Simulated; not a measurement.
MnH2O2 (Pyrochroite):

```
CELL_PARAMETERS angstrom
3.25000 0.00000 0.00000
-1.62500 2.81458 0.00000
0.00000 0.00000 4.48000
ATOMIC_POSITIONS crystal
Mn 0.00000 0.00000 0.00000
O 0.66667 0.33333 0.77400
O 0.33333 0.66667 0.22600
H 0.66667 0.33333 0.55400
H 0.33333 0.66667 0.44600
```

Base run:

* Program: an electronic-structure code
* Functional: PBE
* Potentials or basis: built-in PAW
* Cutoff: 420 eV (not typed: the program's choice for these potentials)
* k mesh: 8 × 8 × 5
* Occupations: fermi-dirac, width 0.05 eV
* Spin: collinear spin, ferromagnetic start
* Starting moments: [4.0, 0.0, 0.0, 0.0, 0.0] μB
* Fixed moment: 4 μB

Its results: pressure 3.6 GPa; site moments Mn +3.43; O +0.02; H +0.00 μB; largest force 0.632 eV/Å.

The run is repeated on the same cell with these changes: fixed moment from 4 μB to 5 μB; moments at the start from [4.0, 0.0, 0.0, 0.0, 0.0] to [5.0, 0.0, 0.0, 0.0, 0.0]. What comes out?

Pressure 10.9 GPa; site moments Mn +4.11; O +0.05; H +0.01 μB; largest force 1.324 eV/Å.

Caveats: the total moment is fixed, so each spin has its own Fermi level; a cell with one magnetic atom can't hold antiferromagnetic order, which such compounds often take; the thresholds are loose for stress; forces of over 1 eV/Å show positions far from the minimum, so gaps and moduli don't describe the material at rest (some runs).

Timing: of two timed runs behind this (PBE single point; inputs of 5 atoms), the shorter took 3.3 s of wall time and the longer 3.7 s, on 2 threads of Intel Xeon Platinum 8259CL (Skylake/Cascade Lake). Launch command: `dft run input.yaml --threads 2 --pin off --max-ram 5632MiB --backend cpu --events-out ev --progress --plain --runs-dir out`. The hosts were shared with other jobs. The program was a development build.
